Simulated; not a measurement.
Crystal: ZrO2.

```xyz
12
Lattice="5.1487 0.0000 0.0000 0.0000 5.2023 0.0000 -0.8478 0.0000 5.2552" Properties=species:S:1:pos:R:3 pbc="T T T"
Zr    0.8210    2.3946    3.7259
Zr    3.0560    4.9958    4.1568
Zr    3.4799    2.8077    1.5293
Zr    1.2449    0.2065    1.0983
O    -0.3601    0.8766    4.4474
O     4.2372    3.4777    3.4353
O     4.6611    4.3257    0.8077
O     0.0637    1.7246    1.8199
O     1.4816    3.8710    5.1459
O     2.3954    1.2699    2.7369
O     2.8193    1.3313    0.1093
O     1.9055    3.9324    2.5183
```

Program: an electronic-structure code. Alike in all runs: cell as given; smearing fermi-dirac 0.05 eV. Hardware: 4 threads of Arm Neoverse V2, with other jobs on the host.

Order these runs on this cell by their wall time, lowest first.
A. task single point; level PBE; potentials or basis built-in PAW; spin off; k mesh 7 × 7 × 7; cutoff (eV) 420
B. task band structure; level PBE; potentials or basis PseudoDojo standard (PBE files); spin off; k mesh 5 × 5 × 5; cutoff (eV) 1143; points for each segment of the path 10
C. task band structure; level PBE; potentials or basis built-in PAW; spin off; k mesh 5 × 5 × 5; cutoff (eV) 420; points for each segment of the path 10
D. task band structure; level PBEsol; potentials or basis built-in PAW; spin SOC, no magnetisation; k mesh 5 × 5 × 5; cutoff (eV) 420; points for each segment of the path 10

A (9.4 s), C (19 s), B (53 s), D (150 s).
